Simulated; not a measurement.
# Cd2SeS (P3m1): a series of runs

Runs on Cd2SeS. Level: PBE. Tasks: single point.

Program: an electronic-structure code. These are calculated values, not measurements. Logs are shortened: lines on timing, memory, paths and dates and some standing lists are left out, and cuts for length are marked.

## Step 1: Starting point

It takes space group P3m1 (No. 156, trigonal). Conventional cell: a = 4.298 Å, b = 4.298 Å, c = 7.008 Å, α = 90.00°, β = 90.00°, γ = 120.00°. Cd (site symmetry 3m) is surrounded by 3 S at 2.60 Å and 1 Se at 2.69 Å. Cd (site symmetry 3m) has 1 S at 2.58 Å and 3 Se at 2.66 Å as nearest neighbours. Se (site symmetry 3m) is surrounded by 4 Cd at 2.66 to 2.69 Å. Around S (site symmetry 3m) lie 4 Cd at 2.58 to 2.60 Å.

The cell comes from a database or a generator and needn't be the stable form of this composition.

## Step 2: Single point, PBE, 26.34 Å³/atom (volume scaled by 0.94)

input.yaml reads:

```yaml
crystal:
  lattice:
    - [4.2099205985, 0.0, 0.0]
    - [-2.1049602993, 3.6458981863, 0.0]
    - [0.0, 0.0, 6.8648150425]
  atoms:
    - { symbol: Cd, position: [0.3333333333, 0.6666666667, 0.009644] }
    - { symbol: Cd, position: [0.0, 0.0, 0.490227] }
    - { symbol: Se, position: [0.3333333333, 0.6666666667, 0.625746] }
    - { symbol: S, position: [0.0, 0.0, 0.122382] }
kpoints:
  mp_grid: { grid: [7, 7, 4] }
scf:
  occupations: { method: fermi_dirac, width: 0.05 }
hamiltonian:
  xc: pbe
  pseudopotentials: { kind: all_electron, lapw: { basis_error: 0.001 } }
output:
  forces: true
  stress: true
  eigenvalues: true
```

Potentials or basis: all-electron LAPW, scalar-relativistic.

Launch:

```console
> dft run input.yaml --threads 2 --pin off --max-ram 6144MiB --backend cpu --events-out ev --progress --plain --runs-dir out
```

Standard output:

```text
Warning: RAYON_NUM_THREADS=2 ignored (pool sized by the plan → 2); use --threads N
LAPW: plane waves up to 8.591 Å⁻¹, error target 1.0e-3 eV per atom; small_component_spin mean_spin; S in spheres of 1.174 Å, 14 of its electrons in bands, Dirac shells []; Se in spheres of 1.251 Å, 24 of its electrons in bands, Dirac shells []; Cd in spheres of 1.351 Å, 20 of its electrons in bands, Dirac shells [] (how accurate: hamiltonian.pseudopotentials.lapw.basis_error, Limitations)
Engine: dft, aarch64-unknown-linux-gnu
Pseudopotentials: kind: all_electron
Pseudopotential: Cd, LAPW, valence charge 20, lapw/all_electron/scalar/gaussian/Cd, Koelling and Harmon's equation, gaussian nucleus
Pseudopotential: Se, LAPW, valence charge 24, lapw/all_electron/scalar/gaussian/Se, Koelling and Harmon's equation, gaussian nucleus
Pseudopotential: S, LAPW, valence charge 14, lapw/all_electron/scalar/gaussian/S, Koelling and Harmon's equation, gaussian nucleus
Functional definition: PBE
  parameter kappa = 0.804
  parameter beta = 0.06672455060314922
  exchange = pbe_x(kappa = kappa, mu = beta*pi^2/3)
  correlation = pbe_c(beta = beta)
Crystal: 4 atoms, lattice volume = 105.368 Å³
Basis set: ecut = 281.2096892687556 eV, 1099 PW (Γ), exchange–correlation at level 2
Bands: 47, of which v1, the nominal top of the filled ones, is band 39 counted from 1 (38 counted from 0)
Symmetry: 6 space group operations
Space group: P3m1 (ITA 156), of the structure as read, at distance tolerance 4.7e-5 Å
k-points: 28 of 196 (time reversal used)
Non-local potential: Cd, projectors of the file, none
Non-local potential: Se, projectors of the file, none
Non-local potential: S, projectors of the file, none
Initial density: superposition of atomic densities (chi_scale 0.1, normalization cell, long waves kept (reshape's long-wave potential 0.12 eV rms))
Initial wavefunctions: plane waves of lowest kinetic energy (no species holds an atomic orbital)
Functional: x = pbe(κ = 0.804, μ = 0.2195149727645171), c = pbe(β = 0.06672455060314922)
iter 1 solved again at ethr=3.18e-3 eV; its pass at ethr=1.00e-1 eV (dr2=2.48e0 eV) is discarded
SCF iter   1: F=—  HF=-381462.637287 eV  |F-HF|=—  |Δ(HF+E_count)|=         —  Δρ=3.38e-2  dr2=2.48e0  ethr=3.18e-3  ⟨swp⟩=2.0  Hψ=8467  notcnv=0
preconditioner: auto → Resta (q_TF=auto, 2.595 Å⁻¹)  ε∞=4.3  [insulator: Δε(μ)=1.313 eV  Ē_g=11.872 eV  σ=0.050 eV  W_gap=1.00  n_scr=34 (ndim 8)  ℏωp=21.7 eV  f_vac=0.182  D(μ)=0.00/eV (n_scr^D=0)  ε∞_Penn≈4.3]
SCF iter   2: F=—  HF=-381461.794788 eV  |F-HF|=—  |Δ(HF+E_count)|=   8.42e-1  Δρ=1.45e-2  dr2=4.36e-1  ethr=3.18e-3  ⟨swp⟩=2.4  Hψ=4018  notcnv=0
SCF iter   3: F=—  HF=-381461.722340 eV  |F-HF|=—  |Δ(HF+E_count)|=   7.24e-2  Δρ=7.62e-3  dr2=1.21e-1  ethr=5.59e-4  ⟨swp⟩=2.0  Hψ=4004  notcnv=0
iter 4 solved again at ethr=8.50e-6 eV; its pass at ethr=1.55e-4 eV (dr2=6.63e-3 eV) is discarded
SCF iter   4: F=—  HF=-381461.711058 eV  |F-HF|=—  |Δ(HF+E_count)|=   1.13e-2  Δρ=2.04e-3  dr2=6.61e-3  ethr=8.50e-6  ⟨swp⟩=2.0  Hψ=6693  notcnv=0
SCF iter   5: F=—  HF=-381461.710230 eV  |F-HF|=—  |Δ(HF+E_count)|=   8.28e-4  Δρ=6.73e-4  dr2=5.82e-4  ethr=8.48e-6  ⟨swp⟩=2.1  Hψ=3785  notcnv=0
SCF iter   6: F=—  HF=-381461.710994 eV  |F-HF|=—  |Δ(HF+E_count)|=   7.64e-4  Δρ=3.06e-4  dr2=1.49e-4  ethr=7.47e-7  ⟨swp⟩=3.0  Hψ=3904  notcnv=0
SCF iter   7: F=—  HF=-381461.711355 eV  |F-HF|=—  |Δ(HF+E_count)|=   3.61e-4  Δρ=9.80e-5  dr2=2.01e-5  ethr=1.91e-7  ⟨swp⟩=3.0  Hψ=4022  notcnv=0
SCF iter   8: F=—  HF=-381461.711407 eV  |F-HF|=—  |Δ(HF+E_count)|=   5.21e-5  Δρ=4.23e-5  dr2=4.20e-6  ethr=2.58e-8  ⟨swp⟩=3.0  Hψ=4056  notcnv=0
SCF iter   9: F=—  HF=-381461.711412 eV  |F-HF|=—  |Δ(HF+E_count)|=   4.42e-6  Δρ=1.98e-5  dr2=6.45e-7  ethr=5.38e-9  ⟨swp⟩=3.0  Hψ=4120  notcnv=0
SCF iter  10: F=—  HF=-381461.711413 eV  |F-HF|=—  |Δ(HF+E_count)|=   8.75e-7  Δρ=8.88e-6  dr2=1.44e-7  ethr=8.27e-10  ⟨swp⟩=3.0  Hψ=4010  notcnv=0
SCF iter  11: F=-381461.711413 eV  HF=-381461.711413 eV  |F-HF|=2.00e-8  |Δ(HF+E_count)|=   6.81e-9  Δρ=4.10e-6  dr2=2.83e-8  ethr=1.85e-10  ⟨swp⟩=3.0  Hψ=3933  notcnv=0
SCF 1 converged in 11 iterations: F = -381461.711413 eV  dr2 = 2.83e-8
SCF converged after 11 iterations
Free energy (F): -381461.711413 eV
Harris-Foulkes:  -381461.711413 eV  (|F-HF|=2.00e-8)
Internal energy: -381461.711408 eV  (E = F + TS)
E sigma→0 (E₀):  -381461.711410 eV
Entropy (-TS):   -0.000005 eV (-0.001 meV/atom)
Fermi energy:    8.577823 eV
--- Per-component energies (eV) ---
  E_band       = -3814.839489
  E_kinetic    = 397562.521743
  E_xc         = -11514.544619
  E_electrostatic = -767509.688531  (all electrons and nuclei)
  E_smearing   = -0.000005  (= −TS)
  E_closure    = 0.000000  (closes the sum)
  E_atoms      = -381450.147662  (free atoms, spherical and without spin; not in F)
  Σ components = -381461.711413   (vs F -381461.711413, Δ=0.00e0)
  Basis errors (estimates in eV, not in F): energy 3.6e-4 per atom: plane waves 3.2e-4 (1.9e-4 summed), levels above the bands 6.3e-72, relativity 5.7e-8, radial functions 4.1e-5, core shells 1.1e-6; eigenvalues (radial functions only) 1.5e-6; not estimated: angular momenta, meshes, grids; target (lapw.basis_error) 1.0e-3; muffin-tin radii S 1.174 Å, Se 1.251 Å, Cd 1.351 Å
--- Forces (eV/Å), atoms counted from 1 ---
  atom   1  Cd    -0.00000000    -0.00000000     0.05016500
  atom   2  Cd     0.00000000     0.00000000    -0.07005380
  atom   3  Se    -0.00000000    -0.00000000     0.07324392
  atom   4  S      0.00000000     0.00000000    -0.05333653
  max |Σ_I F_I| component: 1.86e-5 eV/Å
--- Stress (GPa, compression-positive) ---
        3.107977       0.000000       0.000000
        0.000000       3.107977      -0.000000
        0.000000      -0.000000       3.157174
  P = ⅓ Tr σ = 3.1244 GPa (31.244 kbar)
--- Band table (eV; the first three rows and the last of 28) ---
  k-point 0: bands = ["-198.7529", "-196.6305", "-141.4078", "-141.4078", "-141.4009", "-138.2264", "-138.2164", "-138.2164", "-93.4878", "-93.4079", "-54.5662", "-54.5532", "-54.5532", "-54.4814", "-54.4814", "-54.4691", "-38.4419", "-38.4378", "-38.4378", "-38.4302", "-38.4302", "-4.4674", "-4.0478", "0.1951", "0.1951", "0.2073", "0.3158", "0.3158", "0.5760", "0.5760", "0.6805", "0.6805", "0.9723", "3.6330", "7.1806", "7.1806", "7.9640", "8.1393", "8.1393", "8.9611", "10.5781", "14.2048", "14.2048", "14.5081", "15.3435", "15.3435", "15.7510"]
  k-point 1: bands = ["-198.7529", "-196.6305", "-141.4078", "-141.4078", "-141.4009", "-138.2264", "-138.2164", "-138.2164", "-93.4878", "-93.4079", "-54.5662", "-54.5532", "-54.5532", "-54.4814", "-54.4814", "-54.4691", "-38.4419", "-38.4378", "-38.4378", "-38.4302", "-38.4302", "-4.4082", "-4.1046", "0.1992", "0.1992", "0.2505", "0.3057", "0.3057", "0.5868", "0.5868", "0.6750", "0.6750", "0.7430", "4.2031", "6.8866", "7.2564", "7.2564", "8.0482", "8.0482", "9.9071", "10.6743", "14.0229", "14.2804", "14.2804", "15.0622", "15.0622", "15.1104"]
  k-point 2: bands = ["-198.7529", "-196.6305", "-141.4078", "-141.4078", "-141.4009", "-138.2264", "-138.2164", "-138.2164", "-93.4878", "-93.4079", "-54.5662", "-54.5532", "-54.5532", "-54.4814", "-54.4814", "-54.4691", "-38.4419", "-38.4378", "-38.4378", "-38.4303", "-38.4303", "-4.2984", "-4.2123", "0.2043", "0.2043", "0.2945", "0.2945", "0.3882", "0.4522", "0.5993", "0.5993", "0.6675", "0.6675", "5.3674", "5.5380", "7.3547", "7.3547", "7.9346", "7.9346", "10.5148", "10.8111", "13.7950", "14.3085", "14.4969", "14.4969", "14.6668", "14.6668"]
  k-point 27: bands = ["-198.7529", "-196.6305", "-141.4078", "-141.4078", "-141.4009", "-138.2264", "-138.2164", "-138.2164", "-93.4878", "-93.4079", "-54.5662", "-54.5535", "-54.5534", "-54.4816", "-54.4815", "-54.4690", "-38.4418", "-38.4379", "-38.4378", "-38.4303", "-38.4302", "-3.9911", "-3.9389", "0.3493", "0.3591", "0.3891", "0.4257", "0.5615", "0.5680", "0.6185", "0.6489", "1.0727", "1.0836", "3.9214", "4.0596", "5.5674", "5.8946", "6.7535", "7.0042", "12.0371", "12.0976", "13.6682", "13.9571", "14.3429", "14.8029", "16.3155", "16.5513"]
```

Wall time 37 s (2 threads of Arm Neoverse V2, shared host); peak memory 0.51 GiB.

What came out:

```yaml
Free_energy: -381461.7114 eV
Pressure: 3.1 GPa
Largest_force: 0.073 eV/Å
Band_gap_on_the_k_mesh: 0.82 eV, direct
```

## Step 3: Single point, PBE, 26.90 Å³/atom (volume scaled by 0.96)

input.yaml: that of step 2 with these lines changed.

```diff
@@ -2,5 +2,5 @@
   lattice:
-    - [4.2099205985, 0.0, 0.0]
-    - [-2.1049602993, 3.6458981863, 0.0]
-    - [0.0, 0.0, 6.8648150425]
+    - [4.2395689035, 0.0, 0.0]
+    - [-2.1197844518, 3.6715743716, 0.0]
+    - [0.0, 0.0, 6.9131604033]
   atoms:
```

Potentials or basis: all-electron LAPW, scalar-relativistic.

Launch:

```console
> dft run input.yaml --threads 2 --pin off --max-ram 6144MiB --backend cpu --events-out ev --progress --plain --runs-dir out
```

Wall time 36 s (2 threads of Arm Neoverse V2, shared host); peak memory 0.5 GiB.

Results (log left out):

```
Free energy            : -381461.7461 eV
Pressure               : 1.9 GPa
Largest force          : 0.059 eV/Å
Band gap on the k mesh : 0.78 eV, direct
```

## Step 4: Single point, PBE, 27.46 Å³/atom (volume scaled by 0.98)

input.yaml: that of step 3 with these lines changed.

```diff
@@ -2,5 +2,5 @@
   lattice:
-    - [4.2395689035, 0.0, 0.0]
-    - [-2.1197844518, 3.6715743716, 0.0]
-    - [0.0, 0.0, 6.9131604033]
+    - [4.2688082337, 0.0, 0.0]
+    - [-2.1344041169, 3.6968963743, 0.0]
+    - [0.0, 0.0, 6.9608388782]
   atoms:
```

Launch:

```console
> dft run input.yaml --threads 2 --pin off --max-ram 6144MiB --backend cpu --events-out ev --progress --plain --runs-dir out
```

It took 35 s on 2 threads of Arm Neoverse V2, shared host; peak memory 0.5 GiB.

Results (log left out):

| Quantity | Value |
| --- | --- |
| Free energy | -381461.7642 eV |
| Pressure | 0.7 GPa |
| Largest force | 0.049 eV/Å |
| Band gap on the k mesh | 0.73 eV, direct |

## Step 5: Single point, PBE, 28.02 Å³/atom

input.yaml: that of step 4 with these lines changed.

```diff
@@ -2,5 +2,5 @@
   lattice:
-    - [4.2688082337, 0.0, 0.0]
-    - [-2.1344041169, 3.6968963743, 0.0]
-    - [0.0, 0.0, 6.9608388782]
+    - [4.2976524075, 0.0, 0.0]
+    - [-2.1488262038, 3.7218761616, 0.0]
+    - [0.0, 0.0, 7.0078730001]
   atoms:
```

Launch:

```console
> dft run input.yaml --threads 2 --pin off --max-ram 6144MiB --backend cpu --events-out ev --progress --plain --runs-dir out
```

It took 36 s on 2 threads of Arm Neoverse V2, shared host; peak memory 0.49 GiB.

The run converged. Its results:

| Item | Value |
| --- | --- |
| Free energy | -381461.7673 eV |
| Pressure | -0.3 GPa |
| Largest force | 0.040 eV/Å |
| Band gap on the k mesh | 0.68 eV, direct |

## Step 6: Single point, PBE, 28.58 Å³/atom (volume scaled by 1.02)

input.yaml: that of step 5 with these lines changed.

```diff
@@ -2,5 +2,5 @@
   lattice:
-    - [4.2976524075, 0.0, 0.0]
-    - [-2.1488262038, 3.7218761616, 0.0]
-    - [0.0, 0.0, 7.0078730001]
+    - [4.3261145112, 0.0, 0.0]
+    - [-2.1630572556, 3.7465250664, 0.0]
+    - [0.0, 0.0, 7.0542841076]
   atoms:
```

Potentials or basis: all-electron LAPW, scalar-relativistic.

Launch:

```console
> dft run input.yaml --threads 2 --pin off --max-ram 6144MiB --backend cpu --events-out ev --progress --plain --runs-dir out
```

Run time: 36 s. Hardware: 2 threads of Arm Neoverse V2, shared host; peak memory 0.49 GiB.

The run converged. Its results:

| Property | Result |
| --- | --- |
| Free energy | -381461.7571 eV |
| Pressure | -1.2 GPa |
| Largest force | 0.032 eV/Å |
| Band gap on the k mesh | 0.64 eV, direct |

## Step 7: Single point, PBE, 29.14 Å³/atom (volume scaled by 1.04)

input.yaml: that of step 6 with these lines changed.

```diff
@@ -2,5 +2,5 @@
   lattice:
-    - [4.3261145112, 0.0, 0.0]
-    - [-2.1630572556, 3.7465250664, 0.0]
-    - [0.0, 0.0, 7.0542841076]
+    - [4.354206951, 0.0, 0.0]
+    - [-2.1771034756, 3.770853833, 0.0]
+    - [0.0, 0.0, 7.1000924308]
   atoms:
```

Launch:

```console
> dft run input.yaml --threads 2 --pin off --max-ram 6144MiB --backend cpu --events-out ev --progress --plain --runs-dir out
```

It took 37 s on 2 threads of Arm Neoverse V2, shared host; peak memory 0.5 GiB.

It converged, with:

```yaml
Free_energy: -381461.7351 eV
Pressure: -2.0 GPa
Largest_force: 0.024 eV/Å
Band_gap_on_the_k_mesh: 0.60 eV, direct
```

## Step 8: Single point, PBE, 29.70 Å³/atom (volume scaled by 1.06)

input.yaml: that of step 7 with these lines changed.

```diff
@@ -2,5 +2,5 @@
   lattice:
-    - [4.354206951, 0.0, 0.0]
-    - [-2.1771034756, 3.770853833, 0.0]
-    - [0.0, 0.0, 7.1000924308]
+    - [4.381941501, 0.0, 0.0]
+    - [-2.1909707506, 3.7948726578, 0.0]
+    - [0.0, 0.0, 7.1453171688]
   atoms:
```

Launch:

```console
> dft run input.yaml --threads 2 --pin off --max-ram 6144MiB --backend cpu --events-out ev --progress --plain --runs-dir out
```

Run time: 36 s. Hardware: 2 threads of Arm Neoverse V2, shared host; peak memory 0.49 GiB.

Results (log left out):

```
Free energy            : -381461.7024 eV
Pressure               : -2.7 GPa
Largest force          : 0.021 eV/Å
Band gap on the k mesh : 0.55 eV, direct
```

## Step 9: For comparison

An earlier run on the cell as given: functional PBE; potentials or basis all-electron LAPW, scalar-relativistic; cutoff 267 eV (chosen from the basis error); basis error allowed 0.001 eV/atom; k mesh 7 × 7 × 4; occupations fermi-dirac, width 0.05 eV; no spin polarisation.

- Pressure: -0.3 GPa
- Largest force: 0.040 eV/Å
- Band gap on the k mesh: 0.68 eV, direct
- Loewdin charges: Cd +1.25, +1.23; Se -1.04; S -1.07 e
